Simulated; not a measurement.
Runs of the program on CaF2. It takes space group Pmc2_1 (No. 26, orthorhombic). Conventional cell: a = 3.533 Å, b = 4.167 Å, c = 5.978 Å, α = 90.00°, β = 90.00°, γ = 90.00°. Around Ca (site symmetry m) lie 7 F at 2.22 to 2.44 Å. F (site symmetry m) is surrounded by 4 Ca at 2.42 to 2.44 Å and 2 F at 2.71 Å. F (site symmetry m) is surrounded by 3 Ca at 2.22 to 2.31 Å. The cell comes from a database or a generator and needn't be the stable form of this composition.

```csv
task,level,cell,k mesh,cutoff (eV),smearing,points for each segment of the path,gap on the mesh (eV),pressure (GPa),largest force (eV/Å)
band structure,PBEsol,as given,8 × 7 × 5,420,fermi-dirac 0.05 eV,14,(c),-3.6,(d)
band structure,LDA,as given,8 × 7 × 5,420,fermi-dirac 0.05 eV,14,(b),-7.6,0.20
relaxation of cell and atoms,LDA,relaxed,8 × 7 × 5,420,fermi-dirac 0.05 eV,-,6.27,0.0,-
phonons,PBE,as given,6 × 6 × 4,420,fixed,-,6.26,-,-
band structure,r2SCAN,as given,8 × 7 × 5,500,fermi-dirac 0.05 eV,14,(a),-3.0,0.08
```

Alike in all rows: potentials or basis built-in PAW; no spin polarisation.

Question: Estimate the missing entries.

Answer: (a) 6.95; (b) 5.96; (c) 6.16; (d) 0.11.

Caveats: the PAW data sets come from PBE, with cores solved anew for the run's functional, which leaves a small shift of forces and pressure (some runs); odd divisions of the mesh miss points on the zone boundary, where band edges often lie, so the gap on the mesh can be too wide (some runs); the plane-wave basis is chosen anew once the cell has moved, so the energies of steps on either side of that aren't comparable (some runs).

A k mesh can miss the band edges.

Wall-clock times: PBEsol band structure (6 atoms), 25 s; LDA band structure (6 atoms), 37 s; r2SCAN band structure (6 atoms), 64 s; LDA cell relaxation (6 atoms), 76 s; PBE phonon run, 2.4 min. They ran on one thread of Intel Xeon at 2.3 GHz. Launch command: `dft run input.yaml --threads 1 --pin off --max-ram 3584MiB --backend cpu --events-out ev --progress --plain --runs-dir out`. The times give a sense of scale, and aren't a controlled comparison. The hosts were shared, so the times are rough. The program was a development build.
